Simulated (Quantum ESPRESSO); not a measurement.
# MnAu: changing the Hubbard U on Au d, Mn d

Space group Pm-3m (No. 221). a = 3.208 Å, b = 3.208 Å, c = 3.208 Å, α = 90.00°, β = 90.00°, γ = 90.00°
```csv
atom,site,symmetry,x,y,z
Au,1a,m-3m,0.0000,0.0000,0.0000
Mn,1b,m-3m,0.5000,0.5000,0.5000
```

The cell comes from a database or a generator and needn't be the stable form of this composition.

Kept alike: task single point; functional PBEsol; k mesh 8 × 8 × 8; occupations fermi-dirac, width 0.05 eV; collinear spin, ferromagnetic start. Program: Quantum ESPRESSO, GBRV 1.5 PBEsol, cutoff 612 eV. The mesh is that of the run's cell of 2 atoms. No spin-orbit coupling.

| Hubbard U on Au d, Mn d, U (eV) | pressure (GPa) | largest site moment (μB) |
| --- | --- | --- |
| 0 | -6.12 | 3.91 |
| 1 | -2.38 | 4.10 |
| 2 | 1.02 | 4.25 |
| 3 | 4.17 | 4.37 |
| 4 | 7.28 | 4.47 |
| 5 | 9.31 | 4.51 |
| 6 | 11.53 | 4.56 |
| 8 | 15.86 | 4.64 |

Pressure is positive in compression; the values hold the error of the finite cutoff, so their zero can differ a little from the energy's minimum. For a metal such a mesh leaves the last digits unconverged. How U acts hangs on the program's projectors. The runs hold the magnetic state that their start led to, which needn't be the lowest. Site moments count inside each atom's sphere or projector.

Task: What does the Hubbard U on Au d, Mn d change here?

Result: The pressure rises from -6.12 to 15.86 GPa between 0 and 8 eV. U localises the shell and weakens its bonds, so the cell pushes outwards. The largest site moment rises from 3.91 to 4.64 μB between 0 and 8 eV. U favours whole occupations of the shell, which as a rule raises the local moment.

Wall times with 2 atoms in the input: PBEsol single point, 14 s; PBEsol+U single point (7 runs), 10 to 15 s each. They ran on 2 MPI ranks of AMD EPYC 9R45 (Zen 5). This isn't a like-for-like benchmark. The hosts were shared with other jobs. Quantum ESPRESSO was version 7.5.
